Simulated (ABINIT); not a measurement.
Write the native input for ABINIT 10.8.3 (patched build) that does the following.

```
Task                : band structure
Functional          : LDA-Teter
Potentials or basis : JTH PAW LDA v2.0 sp
Cutoff              : 544 eV
k mesh              : 8 × 8 × 5
Occupations         : fermi-dirac, width 0.05 eV
Spin                : no spin polarisation
Fine-grid cutoff    : 1088.46 eV
```

The system is SnS2 (Berndtite-2T).

```
CELL_PARAMETERS angstrom
3.63900 0.00000 0.00000
-1.81950 3.15147 0.00000
0.00000 0.00000 5.86800
ATOMIC_POSITIONS crystal
Sn 0.00000 0.00000 0.00000
S 0.66667 0.33333 0.75000
S 0.33333 0.66667 0.25000
```

These files were run (other wordings do the same):

run.abi

```
# Datasets: ground state, then fixed potential
ndtset 2

# Pseudopotentials
pp_dirpath "./"
pseudos "Sn.LDA_PW-JTH_sp.xml, S.LDA_PW-JTH.xml"

# Structure
acell 6.8767133675 6.8767133676 11.0889128993
rprim
     1.0000000000     0.0000000000     0.0000000000
    -0.5000000000     0.8660254038     0.0000000000
     0.0000000000     0.0000000000     1.0000000000
ntypat 2
znucl 50 16
natom 3
typat 1 2 2
xcart
     0.0000000000     0.0000000000     0.0000000000
     1.8195000002     1.0504888147     4.4010000000
    -0.0000000002     2.1009776297     1.4670000000 Angstrom

# Plane-wave basis
ecut 20.0
pawecutdg 40.0

# Exchange and correlation
ixc 1

# Bands and occupations
occopt 3
tsmear 0.00183747

# SCF cycle
nstep 100

# Output
iomode 3
prtwf 0
prteig 0
prtebands 0
enunit 1
prtden1 1

# Dataset 1
kptopt1 1
ngkpt1 8 8 5
nshiftk1 1
shiftk1 0.0 0.0 0.0
nband1 12
tolvrs1 1.0e-9

# Dataset 2: bands along G-M-K-G-A-L-H-A
iscf2 -2
getden2 1
nband2 16
nbdbuf2 2
tolwfr2 1.0e-12
kptopt2 -7
ndivsm2 5
prteig2 1
kptbounds2
     0.0000000000     0.0000000000     0.0000000000
     0.5000000000     0.0000000000     0.0000000000
     0.3333333333     0.3333333333     0.0000000000
     0.0000000000     0.0000000000     0.0000000000
     0.0000000000     0.0000000000     0.5000000000
     0.5000000000     0.0000000000     0.5000000000
     0.3333333333     0.3333333333     0.5000000000
     0.0000000000     0.0000000000     0.5000000000
```

Potentials or basis: JTH PAW LDA v2.0 sp.

Run with:

```sh
$ abinit run.abi > log 2>&1
```

It gave:

```yaml
Pressure: 0.0 GPa
Largest_force: 0.103 eV/Å
Band_gap_on_the_k_mesh: 1.22 eV, indirect (least direct gap 1.66 eV)
Band_gap_along_the_path: 1.26 eV, indirect (least direct gap 1.66 eV)
Valence_electrons_inside_the_program's_atomic_spheres: Sn 2.59; S 3.54
```

Caveat: spin-orbit coupling is left out, which moves the levels of the heavy elements; this set keeps more shells in the core, which shifts pressures and gaps.

Wall time 54 s on 1 thread of Arm Neoverse V1 (shared host), peak memory 0.12 GiB.
